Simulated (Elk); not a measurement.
Core levels of NaGdS2

```
Na Gd S
1.0
     2.01006    1.16051    6.60554
    -2.01006    1.16051    6.60554
     0.00000   -2.32101    6.60554
Na Gd S
1 1 2
Direct
  0.50000 0.50000 0.50000
  0.00000 0.00000 0.00000
  0.74358 0.74358 0.74358
  0.25642 0.25642 0.25642
```

Atom numbers follow the list: Na1, Gd2, S3, S4.

The cell is the one relaxed in the Materials Project (mp-8260), not relaxed further here; entries there can be hypothetical.

Semilocal functionals without a Hubbard term describe localised f shells poorly; where the shell is localised, the real material differs.

Runs of this kind can end on a higher state of the open shell or of the magnetic order, so this needn't be the ground state of the method.

Method: DFT, PBE, all-electron APW+lo, Dirac cores, scalar-relativistic bands (Elk 11.2.3 with local patches).

Settings: a Γ-centred 7×7×7 k mesh, Fermi–Dirac smearing of 0.0136 eV, R·Kmax = 8 on the mean sphere radius, lmax = 10, spin-polarised from start moments Gd2 up, ending with a cell moment of 7.00 μB; Elk's stock basis has no local orbital for empty d or f shells, so empty levels can lie too high; no run of a second program bears this one out, and levels, gaps and moments can depend on Elk's basis and start.

Levels are Kohn–Sham eigenvalues in eV below the valence-band top. Cores are solved by the Dirac equation on point nuclei, without Breit or QED terms; the bands are scalar-relativistic. These are initial-state values: measured binding energies are usually larger (except deep s levels of the heaviest atoms), while splittings and shifts carry over better.

Na1 (sphere radius 2.13 bohr, 10.00 e inside): 1s 1027.37
Gd2 (sphere radius 2.71 bohr, 61.83 e inside): 1s 50044.9, 2s 8252.5, 2p1/2 7835.1, 2p3/2 7139.2, 3s 1823.41, 3p1/2 1642.68, 3p3/2 1499.91, 3d3/2 1188.15, 3d5/2 1157.05, 4s 360.99, 4p1/2 290.65, 4p3/2 258.89, 4d3/2 143.07, 4d5/2 137.33

List the core levels of S3.

1s 2397.6, 2s 203.73, 2p1/2 149.34, 2p3/2 148.08.

Cost: the Elk run behind this (4 atoms in its input) took 8.5 min on one thread (processor not recorded).
